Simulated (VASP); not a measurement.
Input of a VASP 6.6.1 run:

INCAR

```
PREC     = Accurate       # precision mode
ENCUT    = 520            # plane-wave cutoff, eV
EDIFF    = 1E-7           # SCF threshold, eV
ISMEAR   = 0              # smearing method
SIGMA    = 0.1            # smearing width, eV
LREAL    = False          # projectors in reciprocal space
LASPH    = True           # aspherical terms in the spheres
NELM     = 100            # most SCF steps
ALGO     = Normal         # electronic algorithm
ISIF     = 2              # what is computed and relaxed
LWAVE    = False          # write WAVECAR
LCHARG   = False          # write CHGCAR
GGA      = PE             # functional
NBANDS   = 30             # bands
```

Contents of KPOINTS:

```
Automatic mesh
0
Gamma
  6 6 6
```

POSCAR

```
BaBiClO2
1.0
   -2.0482620000      2.0482620000      6.9042440000
    2.0482620000     -2.0482620000      6.9042440000
    2.0482620000      2.0482620000     -6.9042440000
Ba Bi Cl O
1 1 1 2
Direct
    0.8623460000      0.8623460000      0.0000000000
    0.1729940000      0.1729940000      0.0000000000
    0.4811670000      0.4811670000      0.0000000000
    0.7417460000      0.2417460000      0.5000000000
    0.2417460000      0.7417460000      0.5000000000
```

Potentials or basis: VASP PAW PBE potentials, release 64 (Ba_sv, Bi_d, Cl, O).

Run with:

```sh
$ cat potpaw_PBE.64/Ba_sv/POTCAR potpaw_PBE.64/Bi_d/POTCAR potpaw_PBE.64/Cl/POTCAR potpaw_PBE.64/O/POTCAR > POTCAR
$ mpirun -np 1 vasp_std > vasp.out
```

Problem. What does it give for the largest force?

Solution. 0.055 eV/Å.

Problem. What does it give for the band gap on the k mesh?

Solution. 1.56 eV, indirect (least direct gap 2.17 eV).

Problem. Predict the pressure.

Solution. -0.3 GPa.

Forces in eV/Å, atoms in the order of the input:
```
Ba   0.000  0.000 -0.003
Bi   0.000  0.000  0.055
Cl   0.000  0.000 -0.031
O    0.000  0.000 -0.010
O    0.000  0.000 -0.010
```

Caveat: spin-orbit coupling is left out, which as a rule narrows the gap of such compounds by several tenths of an eV. A k mesh can miss the band edges.

Run time: the PBE single point behind this (5 atoms in its input) took 3.1 min (wall time) on one MPI rank of AMD EPYC 9R45 (Zen 5). The host was shared, so the time is rough.
